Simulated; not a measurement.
Fe2N (P-6m2): couplings from the magnetic force theorem

```
CELL_PARAMETERS angstrom
2.61590 0.00000 0.00000
-1.30795 2.26544 0.00000
0.00000 0.00000 4.70994
ATOMIC_POSITIONS crystal
Fe 0.66667 0.33333 0.76092
Fe 0.66667 0.33333 0.23908
N 0.00000 0.00000 0.50000
```

Geometry: a structure from the Materials Project; nothing is relaxed.

Settings: PBE, 13×13×7 k mesh, Fermi–Dirac smearing of 0.05 eV. PAW means the program on its default frozen-core files. Site moments are integrated in spheres about the atoms. Start moments (μB): Fe1 1.1, Fe2 -1.1.

Site moments (μB): Fe1 1.13, Fe2 -1.13, N3 0.00. Cell moment 0.00 μB.

Couplings come from the force theorem (directions of the magnetic atoms constrained, all else relaxed) on a 13×13×7 mesh, with E = −Σ J e_i·e_j over ordered pairs of unit vectors, so positive J favours parallel moments.

```
            pair  count  J PAW (meV)
Fe1–Fe at 2.25 Å      1        +7.38
Fe1–Fe at 2.46 Å      1        -2.29
Fe1–Fe at 2.62 Å      6        +2.70
Fe1–Fe at 3.45 Å      6        -0.20
Fe1–Fe at 3.59 Å      6        -1.41
Fe1–Fe at 4.53 Å      6        +0.13
Fe1–Fe at 4.71 Å      2        +3.86
Fe1–Fe at 5.06 Å      6        -0.74
Fe1–Fe at 5.15 Å      6        +0.43
Fe1–Fe at 5.23 Å      6        -1.23
Fe1–Fe at 5.39 Å     12        -0.37
Fe1–Fe at 5.70 Å      6        -0.93
```

Q: What ordering temperature follows for classical moments?

A: 216 K in mean field, and 142 K by Tyablikov's decoupling, from all shells, not only those listed. Mean field overestimates it as a rule, and the couplings show only that this order is stable against small turns, not that no other order lies lower.

The couplings come from one mesh, and their convergence in k wasn't tested.

The runs typed with the search for lower states off end where their start leads. The magnetic state is the one that this cell and start allow. It needn't be the compound's measured order, which may need a larger cell or be absent.

The run behind this (3 atoms in its input) took 13 min (wall time) on 2 threads of Arm Neoverse V1, with a peak memory of 1.1 GiB. Launch command: `dft run input.yaml --threads 2 --pin off --max-ram 6144MiB --backend cpu --events-out ev --progress --plain --runs-dir out`. The host was shared, and the program was a development build.
